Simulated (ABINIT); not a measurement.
A run of ABINIT 10.8.3 (patched build) is set up as follows.

The input run.py:

```python
import json, os
import numpy as np
from ase.units import GPa
from ase.calculators.abinit import Abinit, AbinitProfile
from ase.io import read

atoms = read('CaZn.xyz')

profile = AbinitProfile(command='abinit', pp_paths=[os.path.abspath('pseudos')])
params = dict(
    pps='pawxml', xc='PBE',
    ecut=598.6505,
    pawecutdg=1197.301,
    pawxcdev=0,
    kptopt=1,
    ngkpt=[8, 8, 6],
    nshiftk=1,
    shiftk=[0.0, 0.0, 0.0],
    ixc=11,
    nband=15,
    occopt=3,
    tsmear=0.05,
    nstep=100,
    tolvrs=1e-09,
    prtwf=0,
    prtden=0,
)

atoms.calc = Abinit(profile=profile, directory='run', **params)
energy = atoms.get_potential_energy()
forces = atoms.get_forces()
stress = atoms.get_stress()
print(f'energy {energy:.6f} eV')
print('forces (eV/A)')
print(np.round(forces, 5))
print('stress (GPa, Voigt, tension positive)', np.round(stress / GPa, 4))
json.dump(dict(energy=energy, forces=forces.tolist(), stress=stress.tolist(), cell=atoms.cell.tolist(), frac=atoms.get_scaled_positions(wrap=False).tolist()), open('results.json', 'w'))
```

The input CaZn.xyz:

```xyz
2
Lattice="3.9181702110 0.0000000000 0.0000000000 -1.9590851055 3.3932349391 0.0000000000 0.0000000000 0.0000000000 4.3306280000" Properties=species:S:1:pos:R:3 pbc="T T T"
Zn     1.9590851057      1.1310783129      2.1653140000
Ca     0.0000000000      0.0000000000      0.0000000000
```

Potentials or basis: JTH PAW PBE v2.0.

Run with:

```bash
$ python run.py
```

Question: Predict the band gap on the k mesh.

Answer: None (metal or under the smearing width).

Question: What does it give for the pressure?

Answer: -0.4 GPa.

Stress tensor (GPa, compression positive):
```
-0.04  0.00  0.00
 0.00 -0.04  0.00
 0.00  0.00 -1.02
```

Timing: the PBE single point behind this (2 atoms in its input) took 35 s of wall time on one thread of Arm Neoverse V2. The host was shared, so the time is rough.
